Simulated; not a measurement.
**WCl6: one cell, many SCF starts**

Wanted: the lowest electronic state of WCl6 in this cell. One SCF may end in a higher state, so several starts are tried. WCl₆ is taken in the coordinates of a database entry, unrelaxed (space group R-3), 7 atoms in the cell. Source: COD entry 1537510; the sample's temperature and pressure aren't taken into account.

Program: an electronic-structure code. Level of theory: DFT PBE+U, PAW, plane waves, scalar-relativistic; U − J = 6.2 eV on W d. These are calculated values, not measurements.

## Step 1: Starting point

Symmetry: R-3, No. 148, trigonal system. The conventional cell has a = 6.088 Å, b = 6.088 Å, c = 16.680 Å, α = 90.00°, β = 90.00°, γ = 120.00°. W (site symmetry -3) is surrounded by 6 Cl at 2.24 Å. Cl (site symmetry 1) is surrounded by 1 W at 2.24 Å.

As a file:

```cif
data_structure
_symmetry_space_group_name_H-M 'P 1'
_symmetry_Int_Tables_number 1
_cell_length_a 6.5779
_cell_length_b 6.5779
_cell_length_c 6.5779
_cell_angle_alpha 55.131
_cell_angle_beta 55.131
_cell_angle_gamma 55.131
_cell_volume 178.47
loop_
_atom_site_label
_atom_site_type_symbol
_atom_site_fract_x
_atom_site_fract_y
_atom_site_fract_z
_atom_site_occupancy
W1 W 0.00000 0.00000 0.00000 1
Cl1 Cl 0.37500 0.08000 0.78500 1
Cl2 Cl 0.78500 0.37500 0.08000 1
Cl3 Cl 0.08000 0.78500 0.37500 1
Cl4 Cl 0.62500 0.92000 0.21500 1
Cl5 Cl 0.21500 0.62500 0.92000 1
Cl6 Cl 0.92000 0.21500 0.62500 1
```

Atoms are counted from 1 in the order of input.yaml (Cl7 and so on).

First come: usual moment, plain SCF; no spin polarisation; spin on, no moments given (the program may seed its own), plain SCF. Further starts follow from what these give.

A plain SCF has the search for lower states switched off and ends at the first converged state. Ends within 0.2 meV/atom and 0.1 μB count as one state.

Moments by site are taken inside atomic spheres; the rest lies between them.

## Step 2: Usual moment, plain SCF

The input, input.yaml:

```yaml
crystal:
  lattice:
    - [3.04399942, 1.75745389, 5.56]
    - [-3.04399942, 1.75745389, 5.56]
    - [0.0, -3.51490777, 5.56]
  atoms:
    - { symbol: W, position: [0.0, 0.0, 0.0], spin: 1.0 }
    - { symbol: Cl, position: [0.375, 0.08, 0.785] }
    - { symbol: Cl, position: [0.785, 0.375, 0.08] }
    - { symbol: Cl, position: [0.08, 0.785, 0.375] }
    - { symbol: Cl, position: [0.625, 0.92, 0.215] }
    - { symbol: Cl, position: [0.215, 0.625, 0.92] }
    - { symbol: Cl, position: [0.92, 0.215, 0.625] }
magnetization:
  spin_polarized: true
hamiltonian:
  xc: pbe
  pseudopotentials: { kind: paw }
  hubbard: { sites: [{ species: W, l: d, u_eff: 6.2 }] }
basis:
  ecutwfc: 420
kpoints:
  mp_grid: { grid: [4, 4, 4] }
scf:
  occupations: { method: fermi_dirac, width: 0.05 }
  lower_state_search: "off"
output:
  forces: true
  stress: true
```

The log of the run, shortened:

```text
W: projections on atomic orbitals take those of the free atom [Kr 4d10 4f14] 5s2 5p6 5d4 6s2, of charge +0.00 (hamiltonian.pseudopotentials.projection_atoms); the dataset's partial waves leave at most 6.5e-5 of an orbital's norm unspanned inside its sphere
Cl: projections on atomic orbitals take those of the free atom [Ne] 3s2 3p5, of charge +0.00 (hamiltonian.pseudopotentials.projection_atoms); the dataset's partial waves leave at most 2.1e-7 of an orbital's norm unspanned inside its sphere
[...]
Pseudopotentials: kind: paw
Pseudopotential: W, paw, valence charge 14, recommended cutoff 420 eV (normal), W.paw
Pseudopotential: Cl, paw, valence charge 7, recommended cutoff 420 eV (normal), Cl.paw
Functional definition: PBE
[...]
Crystal: 7 atoms, lattice volume = 178.466 Å³
Basis set: ecut = 420 eV, 3457 PW (Γ), exchange–correlation on 90×90×90 points (8 copies of the dense FFT grid, shifted against one another)
Bands: 36, of which v1, the nominal top of the filled ones, is band 28 counted from 1 (27 counted from 0)
Symmetry: 6 space group operations
Space group: R-3 (ITA 148), of the structure as read, at distance tolerance 5.6e-5 Å
Magnetic group: BNS 148.17 (UNI 1247), of the structure as read, at distance tolerance 5.6e-5 Å
k-points: 14 of 64
[...]
Starting moments: Σ|m| = 1 μB on 1 of 7 sites
[...]
SCF iter   1: F=—  HF=-16860.401141 eV  |F-HF|=—  |Δ(HF+E_count)|=         —  Δρ=2.29e-2 (↑2.29e-2 ↓2.06e-2)  dr2=2.50e0  dr2_m=2.05e-1  M=0.000 μB ∫|m|=0.932 μB  β_m=0.30  ethr=3.10e-3  ⟨swp⟩=7.6  Hψ=4690  notcnv=0  defer=5
[...]
spin-set hold released at iteration 8 (site moments contracting): the magnetisation degrees of freedom join the quasi-Newton model from the next iteration; the mixer history was flushed
[...]
SCF iter  18: F=-16859.918161 eV  HF=-16859.918161 eV  |F-HF|=2.91e-11  |Δ(HF+E_count)|=  9.79e-10  Δρ=1.64e-7 (↑1.64e-7 ↓1.28e-7)  dr2=1.00e-10  dr2_m=2.07e-11  M=-0.000 μB ∫|m|=0.000 μB  ethr=3.48e-12  ⟨swp⟩=1.0  Hψ=2639  notcnv=0
WARN: the starting moments were not kept: the SCF closed with an absolute magnetisation of 2.0e-5 μB, where they sum to 1 μB in size (1 site). That is at most 0.1 of that sum. Measured as dr2_m measures the in/out step, that magnetisation stands 4.9e-11 eV from none, at or under the [...]
SCF converged after 18 iterations
Magnetization: -0.0000 μB (28.0000 up, 28.0000 down)
Absolute magnetization: 0.0000 μB (∫|ρ↑−ρ↓|, with the PAW one-centre terms)
Spin contamination: 0.0000 ħ² per cell (⟨S²⟩ above its minimum at these occupations)
[...]
Free energy (F): -16859.918161 eV
[...]
E sigma→0 (E₀):  -16859.918161 eV
Fermi energy:    3.481376 eV
[...]
--- Forces (eV/Å), atoms counted from 1 ---
  atom   1  W      0.00000000     0.00000000     0.00000000
  atom   2  Cl     0.71298964     1.29207112     0.67625724
  atom   3  Cl    -1.47546123    -0.02856842     0.67625724
  atom   4  Cl     0.76247159    -1.26350270     0.67625724
  atom   5  Cl    -0.71298964    -1.29207112    -0.67625724
  atom   6  Cl     1.47546123     0.02856842    -0.67625724
  atom   7  Cl    -0.76247159     1.26350270    -0.67625724
[...]
--- Stress (GPa, compression-positive) ---
        8.571909      -0.000000      -0.000000
        0.000000       8.571909      -0.000000
       -0.000000      -0.000000       6.818701
  P = ⅓ Tr σ = 7.9875 GPa (79.875 kbar)
Occupation matrices written to <dir>
```

Wall time 36 s (2 threads of an x86-64 CPU, shared host); peak memory 0.59 GiB.

The state reached is non-magnetic, a gap of 2.02 eV on the k-mesh.

## Step 3: No spin polarisation

Edit input.yaml of step 2 so:

```diff
@@ -6,3 +6,3 @@
   atoms:
-    - { symbol: W, position: [0.0, 0.0, 0.0], spin: 1.0 }
+    - { symbol: W, position: [0.0, 0.0, 0.0] }
     - { symbol: Cl, position: [0.375, 0.08, 0.785] }
@@ -13,4 +13,2 @@
     - { symbol: Cl, position: [0.92, 0.215, 0.625] }
-magnetization:
-  spin_polarized: true
 hamiltonian:
```

The log of the run, shortened:

```text
[... 13 lines as in an earlier run ...]
Bands: 35, of which v1, the nominal top of the filled ones, is band 28 counted from 1 (27 counted from 0)
[... 8 lines as in an earlier run ...]
[...]
[... 2 lines as in an earlier run ...]
SCF iter   1: F=—  HF=-16860.546293 eV  |F-HF|=—  |Δ(HF+E_count)|=         —  Δρ=3.49e-2  dr2=2.30e0  ethr=3.10e-3  ⟨swp⟩=7.5  Hψ=2251  notcnv=0
[...]
SCF iter   9: F=-16859.918161 eV  HF=-16859.918161 eV  |F-HF|=1.89e-8  |Δ(HF+E_count)|=   6.96e-8  Δρ=2.48e-6  dr2=2.95e-8  ethr=1.79e-10  ⟨swp⟩=5.0  Hψ=1827  notcnv=0
[...]
SCF converged after 9 iterations
Free energy (F): -16859.918161 eV
[...]
E sigma→0 (E₀):  -16859.918161 eV
Fermi energy:    3.481393 eV
[... 31 lines left out: energy terms, forces, stress ...]
Occupation matrices written to <dir>
```

Run time: 13 s. Hardware: 2 threads of an x86-64 CPU, shared host; peak memory 0.52 GiB.

This is the state of step 2 again (non-magnetic), after 9 iterations.

## Step 4: Spin on, no moments given (the program may seed its own), plain SCF

Edit input.yaml of step 3 so:

```diff
@@ -27 +27,3 @@
   stress: true
+magnetization:
+  spin_polarized: true
```

The log of the run, shortened:

```text
[... 2 lines as in an earlier run ...]
band count auto-derived: 37 (N_el = 56.0; filled up to band 28; 35 by the electrons, moments and atoms)
[... 11 lines as in an earlier run ...]
Bands: 37, of which v1, the nominal top of the filled ones, is band 28 counted from 1 (27 counted from 0)
[... 11 lines as in an earlier run ...]
SCF iter   1: F=—  HF=-16860.572345 eV  |F-HF|=—  |Δ(HF+E_count)|=         —  Δρ=1.74e-2 (↑1.74e-2 ↓1.74e-2)  dr2=2.38e0  dr2_m=0.00e0  M=0.000 μB ∫|m|=0.000 μB  β_m=0.30  ethr=3.10e-3  ⟨swp⟩=7.6  Hψ=2427  notcnv=0  defer=6
[...]
[... 1 line as in an earlier run ...]
[...]
SCF iter  12: F=-16859.918161 eV  HF=-16859.918161 eV  |F-HF|=1.08e-8  |Δ(HF+E_count)|=   5.25e-7  Δρ=2.19e-6 (↑2.19e-6 ↓2.19e-6)  dr2=7.05e-8  dr2_m=0.00e0  M=0.000 μB ∫|m|=0.000 μB  ethr=1.79e-10  ⟨swp⟩=4.3  Hψ=1691  notcnv=0
[...]
this state was not tested for a lower state beside it, because too few of the mixer's solves of this state at the end of the SCF gave a reading for the test (the SCF was short, the solves that were read can be of a state that the SCF has left, the mixer's history had been emptied shortly [...]
SCF converged after 12 iterations
Magnetization: 0.0000 μB (28.0000 up, 28.0000 down)
Absolute magnetization: 0.0000 μB (∫|ρ↑−ρ↓|)
Spin contamination: 0.0000 ħ² per cell (⟨S²⟩ above its minimum at these occupations)
Per-site moments (μB) at R_I (Å): [(0.0, 0.9229400087951828), (0.0, 0.922940008795183), (0.0, 0.922940008795183), (0.0, 0.922940008795183), (0.0, 0.922940008795183), (0.0, 0.922940008795183), (0.0, 0.9229400087951828)]
Free energy (F): -16859.918161 eV
[...]
E sigma→0 (E₀):  -16859.918161 eV
Fermi energy:    3.481405 eV
[... 31 lines left out: energy terms, forces, stress ...]
Occupation matrices written to <dir>
```

Wall time 18 s (2 threads of an x86-64 CPU, shared host); peak memory 0.59 GiB.

This is the state of step 2 again (non-magnetic), after 12 iterations.

## Step 5: Usual moment scaled by 1.5, plain SCF

Edit input.yaml of step 4 so:

```diff
@@ -6,3 +6,3 @@
   atoms:
-    - { symbol: W, position: [0.0, 0.0, 0.0] }
+    - { symbol: W, position: [0.0, 0.0, 0.0], spin: 1.5 }
     - { symbol: Cl, position: [0.375, 0.08, 0.785] }
@@ -13,2 +13,4 @@
     - { symbol: Cl, position: [0.92, 0.215, 0.625] }
+magnetization:
+  spin_polarized: true
 hamiltonian:
@@ -27,3 +29 @@
   stress: true
-magnetization:
-  spin_polarized: true
```

The log of the run, shortened:

```text
[... 24 lines as in an earlier run ...]
Starting moments: Σ|m| = 1.5 μB on 1 of 7 sites
[... 2 lines as in an earlier run ...]
SCF iter   1: F=—  HF=-16860.122688 eV  |F-HF|=—  |Δ(HF+E_count)|=         —  Δρ=2.61e-2 (↑2.61e-2 ↓2.36e-2)  dr2=2.40e0  dr2_m=4.62e-1  M=0.000 μB ∫|m|=1.393 μB  β_m=0.30  ethr=3.10e-3  ⟨swp⟩=7.7  Hψ=4682  notcnv=0  defer=4
[...]
[... 1 line as in an earlier run ...]
[...]
spin-set hold released at iteration 8 (site moments contracting): the magnetisation degrees of freedom join the quasi-Newton model from the next iteration; the mixer history was flushed
[...]
SCF iter  18: F=-16859.918161 eV  HF=-16859.918161 eV  |F-HF|=1.82e-11  |Δ(HF+E_count)|=   1.43e-9  Δρ=1.21e-7 (↑1.21e-7 ↓9.70e-8)  dr2=1.14e-10  dr2_m=4.78e-12  M=-0.000 μB ∫|m|=0.000 μB  ethr=1.00e-12  ⟨swp⟩=1.0  Hψ=2821  notcnv=0
WARN: the starting moments were not kept: the SCF closed with an absolute magnetisation of 1.1e-5 μB, where they sum to 1.5 μB in size (1 site). That is at most 0.1 of that sum. Measured as dr2_m measures the in/out step, that magnetisation stands 1.4e-11 eV from none, at or under the [...]
SCF converged after 18 iterations
Magnetization: -0.0000 μB (28.0000 up, 28.0000 down)
Absolute magnetization: 0.0000 μB (∫|ρ↑−ρ↓|, with the PAW one-centre terms)
Spin contamination: 0.0000 ħ² per cell (⟨S²⟩ above its minimum at these occupations)
[...]
Free energy (F): -16859.918161 eV
[...]
E sigma→0 (E₀):  -16859.918161 eV
Fermi energy:    3.481374 eV
[... 31 lines left out: energy terms, forces, stress ...]
Occupation matrices written to <dir>
```

It took 34 s on 2 threads of an x86-64 CPU, shared host; peak memory 0.6 GiB.

The run ends in the same state as step 2 (non-magnetic); it took 18 iterations.

## Step 6: The runs side by side

| step | iterations | state | moments of W1 (μB) | total (μB) | gap (eV) | pressure (GPa) | above lowest (meV/atom) |
| --- | --- | --- | --- | --- | --- | --- | --- |
| 2 | 18 | 1 | 0.00 | 0.00 | 2.02 | 8.0 | 0.0 |
| 3 | 9 | 1 | 0.00 | 0.00 | 2.02 | 8.0 | 0.0 |
| 4 | 12 | 1 | 0.00 | 0.00 | 2.02 | 8.0 | 0.0 |
| 5 | 18 | 1 | 0.00 | 0.00 | 2.02 | 8.0 | 0.0 |

States are numbered from the lowest. Starts by step: 2 usual moment, plain SCF; 3 no spin polarisation; 4 spin on, no moments given (the program may seed its own), plain SCF; 5 usual moment scaled by 1.5, plain SCF.

The 4 runs of this session took 1.7 min in all, from 13 s to 36 s each.

Decimal logarithm of the largest residual (eV) by iteration, counted through all cycles of a run:

| iteration | step 2 | step 3 | step 4 | step 5 |
| --- | --- | --- | --- | --- |
| 1 | 0.4 | 0.4 | 0.4 | 0.4 |
| 2 | 0.0 | -0.3 | 1.1 | 0.0 |
| 3 | -1.0 | -1.5 | 0.2 | -0.9 |
| 4 | -1.5 | -2.1 | -0.1 | -1.1 |
| 5 | -1.7 | -3.5 | -1.7 | -1.4 |
| 6 | -1.9 | -4.8 | -2.3 | -1.6 |
| 7 | -2.1 | -5.6 | -3.4 | -1.8 |
| 9 | -2.4 | -7.5 | -4.3 | -2.1 |
| 10 | -3.0 | - | -5.8 | -2.6 |
| 12 | -4.1 | - | -7.2 | -3.0 |
| 13 | -4.1 | - | - | -3.9 |
| 15 | -6.0 | - | - | -7.3 |
| 16 | -8.7 | - | - | -9.0 |
| 18 | -10.0 | - | - | -9.9 |

## Step 7: Summary of results

| quantity | value |
| --- | --- |
| distinct states | 1 from 4 converged runs |
| lowest state | non-magnetic |
| total moment | 0.00 μB per cell |
| gap on the k-mesh | 2.02 eV |
| pressure | 8.0 GPa |
| largest force | 1.623 eV/Å |

**Reading.** The 4 converged runs end in 1 distinct state. Spin polarisation gains nothing here: every starting moment dies out. A lower state than any found can't be excluded. Forces or pressure are large in this cell, so the entry is far from the computed equilibrium and may be faulty or of a sample under other conditions, or the chosen U doesn't suit it.
